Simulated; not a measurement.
## SrAs₂Ru₂: competing structures

Level of theory: DFT PBE, scalar-relativistic, plane waves, PAW. Settings: cutoff 420 eV, Γ-centred meshes no coarser than 0.19 Å⁻¹ for metals and 0.3 Å⁻¹ for insulators (2π included), Gaussian smearing.

Temperature and zero-point effects are left out. Larger cells and other orderings weren't all tried, so the list isn't exhaustive. The k mesh leaves about 4 meV/atom of noise in metals. No run is spin-polarised.

| # | started from | space group | atoms | V (Å³/atom) | ΔE (meV/atom) | gap on mesh (eV) |
| --- | --- | --- | --- | --- | --- | --- |
| 1 | database cell | I4/mmm (No. 139) | 5 | 20.1 | 0 | 0.00 |
| 2 | sites of a reported Mn2ZnAs2 cell, changed | P-3m1 (No. 164) | 5 | 21.0 | 193 | 0.00 |

The lowest structure: Space group I4/mmm (No. 139), tetragonal, a = 4.202 Å, c = 11.384 Å. Sr has 8 As at 3.38 Å and 8 Ru at 3.54 Å (next As at 4.08 Å); around As lie 4 Ru at 2.43 Å; Ru is coordinated by 4 As at 2.43 Å. Its energy against the elements is -0.66 eV/atom. Formation energies are uncorrected and refer to the lowest elemental structures computed at the same level.

```cif
data_structure
_symmetry_space_group_name_H-M 'I4/mmm'
_symmetry_Int_Tables_number 139
_cell_length_a 4.2018
_cell_length_b 4.2018
_cell_length_c 11.3843
_cell_angle_alpha 90.000
_cell_angle_beta 90.000
_cell_angle_gamma 90.000
_cell_volume 200.99
loop_
_atom_site_label
_atom_site_type_symbol
_atom_site_symmetry_multiplicity
_atom_site_Wyckoff_symbol
_atom_site_fract_x
_atom_site_fract_y
_atom_site_fract_z
_atom_site_occupancy
Sr1 Sr 2 a 0.00000 0.00000 0.00000 1
As1 As 4 e 0.50000 0.50000 0.14189 1
Ru1 Ru 4 d 0.50000 0.00000 0.25000 1
```

The second: Space group P-3m1 (No. 164), trigonal, a = 4.093 Å, c = 7.241 Å. Sr is coordinated by 6 As at 3.17 Å and 6 Ru at 3.59 Å (next Sr at 4.09 Å); As has 4 Ru at 2.43 Å; Ru has 4 As at 2.43 Å.

Cost: 11 of the runs behind this took 2.9 s to 3.4 min of wall time each (median 22 s), on 1 to 4 threads of Arm Neoverse V1 (where recorded). Launch command of the longest: `dft run input.yaml --threads 1 --pin off --max-ram 2560MiB --backend cpu --events-out ev --progress --plain --runs-dir out`. Some hosts were shared, so the times are rough. The program was a development build.
